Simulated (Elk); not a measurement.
# RbCl: a single-point run

The task is a single-point run on RbCl.

Computed with Elk 11.2.3 (patched build) (DFT, LDA (Perdew-Wang), all-electron APW+lo, Dirac cores, scalar-relativistic bands; ground state, unless a step's input says otherwise).

### 1 The system as given

It takes space group Pm-3m (No. 221, cubic). Conventional cell: a = 3.740 Å, b = 3.740 Å, c = 3.740 Å, α = 90.00°, β = 90.00°, γ = 90.00°. Around Rb (site symmetry m-3m) lie 8 Cl at 3.24 Å. Cl (site symmetry m-3m) has 8 Rb at 3.24 Å as nearest neighbours.

Coordinates:

```cif
data_structure
_symmetry_space_group_name_H-M 'Pm-3m'
_symmetry_Int_Tables_number 221
_cell_length_a 3.7400
_cell_length_b 3.7400
_cell_length_c 3.7400
_cell_angle_alpha 90.000
_cell_angle_beta 90.000
_cell_angle_gamma 90.000
_cell_volume 52.31
loop_
_atom_site_label
_atom_site_type_symbol
_atom_site_symmetry_multiplicity
_atom_site_Wyckoff_symbol
_atom_site_fract_x
_atom_site_fract_y
_atom_site_fract_z
_atom_site_occupancy
Rb1 Rb 1 a 0.00000 0.00000 0.00000 1
Cl1 Cl 1 b 0.50000 0.50000 0.50000 1
```

### 2 Input and run

The input, elk.in:

```
tasks
  0

xctype
  3

rgkmax
  7.5

gmaxvr
  14.0

lmaxapw
  9

lmaxo
  7

lmaxi
  2

nrmtscf
  1.5

lradstp
  4

nempty
  5

epspot
  1e-06

epsengy
  0.0001

maxscl
  50

swidth
  0.001

ecutwfc
  40.0

sppath
  './'

avec
  7.06757570610 0.00000000000 0.00000000000
  0.00000000000 7.06757570610 0.00000000000
  0.00000000000 0.00000000000 7.06757570610

atoms
  2
  'Rb.in'
  1
  0.000000000000 0.000000000000 0.000000000000   0.000 0.000 0.000
  'Cl.in'
  1
  0.500000000000 0.500000000000 0.500000000000   0.000 0.000 0.000

ngridk
  8 8 8
```

On the command line:

```sh
$ OMP_NUM_THREADS=1 elk
```

The log of the run:

```text
┌─────────────────────────────────┐
│ Elk code version 11.2.3 started │
└─────────────────────────────────┘

Error(readinput): invalid block name : ecutwfc
```

Run time: 0.02 s. Hardware: 1 thread of Arm Neoverse N1, shared host; peak memory 0.05 GiB.

### 3 What went wrong

The program refused the input before any cycle. Its message: «Error(readinput): invalid block name : ecutwfc  »

A setting was typed under another program's name, or in the wrong section.

The usual advice: remove the key, or give the setting under this program's own name.

### 4 Again, with the input mended

elk.in: that of step 2 with these lines changed.

```diff
@@ -37,3 +37,3 @@
 maxscl
-  50
+  150
 
@@ -41,5 +41,2 @@
   0.001
-
-ecutwfc
-  40.0
 
@@ -63,2 +60,2 @@
 ngridk
-  8 8 8
+  6 6 6
```

On the command line:

```sh
$ OMP_NUM_THREADS=1 elk
```

Excerpt of the output:

```text
┌─────────────────────────┐
│ Elk code version 11.2.3 │
└─────────────────────────┘

All units are atomic (Hartree, Bohr, etc.)

┌─────────────────────────────────────────────────┐
│ Ground-state run starting from atomic densities │
└─────────────────────────────────────────────────┘

Lattice vectors :
   7.067575706       0.000000000       0.000000000
   0.000000000       7.067575706       0.000000000
   0.000000000       0.000000000       7.067575706

Reciprocal lattice vectors :
  0.8890156354       0.000000000       0.000000000
   0.000000000      0.8890156354       0.000000000
   0.000000000       0.000000000      0.8890156354

Unit cell volume      :    353.0298334
Brillouin zone volume :   0.7026324406

Muffin-tin inner radius fraction :   0.1000000000E-01

Nuclei treated as point charges

Species : 1 (Rb)
 parameters loaded from : Rb.in
 name : rubidium
 nuclear charge    :   -37.00000000
 electronic charge :    37.00000000
 atomic mass :    155798.2686
[... 152 lines left out ...]
 Madelung                    :     -4156.0886696130
 xc potential                :     -164.51519761333
 exchange                    :     -119.49827525693
 correlation                 :     -4.7176211334023
 electron entropic           :    -0.21908452576142E-11
 total energy                :     -3438.2816276444

Density of states at Fermi energy :   0.9997503703E-07
 (states/Hartree/unit cell)

Estimated indirect band gap :   0.1951297977
 from k-point 10 to k-point 1
Estimated direct band gap   :   0.1972964719
 at k-point 1

Charges :
 core                        :    38.00000000
 valence                     :    16.00000000
 interstitial                :    2.913986644
 muffin-tins (core leakage)
  species : 1 (Rb)
   atom 1                    :    35.41890075     (  0.9208051420E-04)
  species : 2 (Cl)
   atom 1                    :    15.66711260     (  0.1413220958E-04)
 total in muffin-tins        :    51.08601336
 total calculated charge     :    53.99986043
 total charge                :    54.00000000
 error                       :   0.1395663904E-03

┌──────────────────────────────┐
│ Self-consistent loop stopped │
└──────────────────────────────┘

Wrote STATE.OUT
```

Run time: 11 s. Hardware: 1 thread of Arm Neoverse N1, shared host; peak memory 0.07 GiB.

### 5 Summary of results

| quantity | value |
| --- | --- |
| first try | refused |
| cause | a key that the program doesn't have there |
| second try | converged, 15 SCF cycles |
| total energy | -93560.4085 eV |
| gap on the mesh | 5.31 eV |

What this shows: The second try converges in 15 SCF cycles.
